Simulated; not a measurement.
TiS: pressure against volume

TiS, P-6m2, a = 3.268 Å, c = 3.220 Å. The structure is a Materials Project entry; whether it is the stable form wasn't checked. The program: PBE, PAW, 420 eV, Γ-centred 15×15×14 mesh on 2 atoms, Gaussian smearing 0.10 eV; no spin polarisation. Shape and atoms are relaxed at each volume; pressure is positive in compression.

```tsv
V (Å³/atom)	P (GPa)
13.100	23.29
13.547	?
13.993	9.79
14.440	4.50
14.886	-0.01
15.333	-3.85
15.779	-7.12
16.375	-10.74
```

Q: Take V0 = 14.886 Å³/atom, count pressures from its P0 = -0.01 GPa, fit the third-order Birch–Murnaghan form to the other rows, and predict the missing pressure.

A: With the Eulerian strain f = ½[(V0/V)^(2/3) − 1] and y = (P − P0)/[3f(1 + 2f)^(5/2)], the form is the line y = B0 + 1.5 B0 (B0′ − 4) f. Rows (f, y): 0.04447, 141.1; 0.02105, 140.0; 0.01024, 139.6; -0.00977, 137.6; -0.01905, 137.1; -0.03079, 136.2. Means f = 0.002692, y = 138.60; Σ(Δf)² = 0.003888, ΣΔfΔy = 0.2631; the slope is their ratio. y = 138.4 + 67.67 f GPa, so B0 = 138.4 GPa and B0′ = 4 + 2 × (67.67)/(3 × 138.4) = 4.33. At V = 13.547, f = 0.03243, y = 140.59 and P = 16.00 GPa. The run gave 16.00 GPa, the same to the digits shown.

Wall time of the runs with 2 atoms in the input, where recorded: PBE fixed-volume relaxation (7 runs), 34 to 39 s each; PBE cell relaxation, 39 s. They ran on one thread of Arm Neoverse V1. This isn't a like-for-like benchmark. The hosts were shared with other jobs. The program was a development build.
